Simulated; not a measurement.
# LuP5 (P2_1/m): a single-point run

The task is a single-point run on LuP5 (P2_1/m). The structure is shown as the input types it.

Computed with an electronic-structure code (Kohn-Sham DFT, with the functional, basis and potentials that each input names, unless a step's input says otherwise).

2 further runs of the same task are left out: 2 that didn't finish.

## (1) The structure to begin with

The structure is monoclinic, space group P2_1/m (No. 11). The conventional cell has a = 4.907 Å, b = 9.324 Å, c = 5.297 Å, α = 90.00°, β = 102.40°, γ = 90.00°. Lu (site symmetry m) is surrounded by 8 P at 2.87 to 2.99 Å. P (site symmetry m) is surrounded by 2 P at 2.22 Å and 2 Lu at 2.89 to 2.99 Å. P (site symmetry 1) has 4 P at 2.18 to 2.91 Å and 1 Lu at 2.87 Å as nearest neighbours. P (site symmetry 1) is surrounded by 2 P at 2.18 to 2.22 Å and 2 Lu at 2.92 to 2.95 Å.

As a file:

```
CELL_PARAMETERS angstrom
4.90677 0.00000 0.00336
0.00000 9.32418 0.00000
-1.14076 0.00000 5.17236
ATOMIC_POSITIONS crystal
Lu 0.00074 0.75000 0.34582
Lu 0.99926 0.25000 0.65418
P 0.26784 0.75000 0.88814
P 0.73216 0.25000 0.11186
P 0.61684 0.59401 0.95745
P 0.38316 0.09401 0.04255
P 0.38316 0.40599 0.04255
P 0.61684 0.90599 0.95745
P 0.71852 0.52794 0.59410
P 0.28148 0.02794 0.40590
P 0.28148 0.47206 0.40590
P 0.71852 0.97206 0.59410
```

## (2) The calculation

Contents of input.yaml:

```yaml
crystal:
  lattice:
    - [4.9067685892, 0.0, 0.0033605986]
    - [0.0, 9.3241808683, 0.0]
    - [-1.1407639301, 0.0, 5.172360996]
  atoms:
    - { symbol: Lu, position: [1.0007406336, 0.75, 0.3458151647] }
    - { symbol: Lu, position: [-0.0007406336, 0.25, 0.6541848353] }
    - { symbol: P, position: [0.267835963, 0.75, 0.8881386999] }
    - { symbol: P, position: [0.732164037, 0.25, 0.1118613001] }
    - { symbol: P, position: [0.616841613, 0.5940133813, 0.957445254] }
    - { symbol: P, position: [0.383158387, 0.0940133813, 0.042554746] }
    - { symbol: P, position: [0.383158387, 0.4059866187, 0.042554746] }
    - { symbol: P, position: [0.616841613, 0.9059866187, 0.957445254] }
    - { symbol: P, position: [0.7185179942, 0.5279401497, 0.5941031258] }
    - { symbol: P, position: [0.2814820058, 0.0279401497, 0.4058968742] }
    - { symbol: P, position: [0.2814820058, 0.4720598503, 0.4058968742] }
    - { symbol: P, position: [0.7185179942, 0.9720598503, 0.5941031258] }
basis:
  ecutwfc: 420
  ecutrho_ratio: 4
kpoints:
  mp_grid: { grid: [6, 4, 6] }
hamiltonian:
  xc: pbe
  hubbard: { sites: [{ species: Lu, l: p, u_eff: -5.0 }] }
scf:
  occupations: { method: gaussian, width: 0.05 }
  max_iter: 75
output:
  forces: true
  stress: true
```

The run is started by

```console
$ dft run input.yaml --threads 4 --pin off --max-ram 8192MiB --backend cpu --events-out ev --progress --plain --runs-dir out
```

**Question.** How will this run end, and is anything wrong with its input?

The run converged and reported no error. That alone doesn't make the input a sound one.

In the input, hamiltonian.hubbard.sites is [{species: Lu, l: p, u_eff: -5.0}]. The Hubbard parameter is far from any physical value.

Run again and compare: delete hamiltonian.hubbard.sites.

Run times: of two timed runs behind this (inputs of 12 atoms), the shorter needed 24 s of wall time and the longer 1.7 min, on 4 threads of Arm Neoverse V1. For example: PBE single point, 1.7 min. The hosts were shared, so the times are rough. The program was a development build.
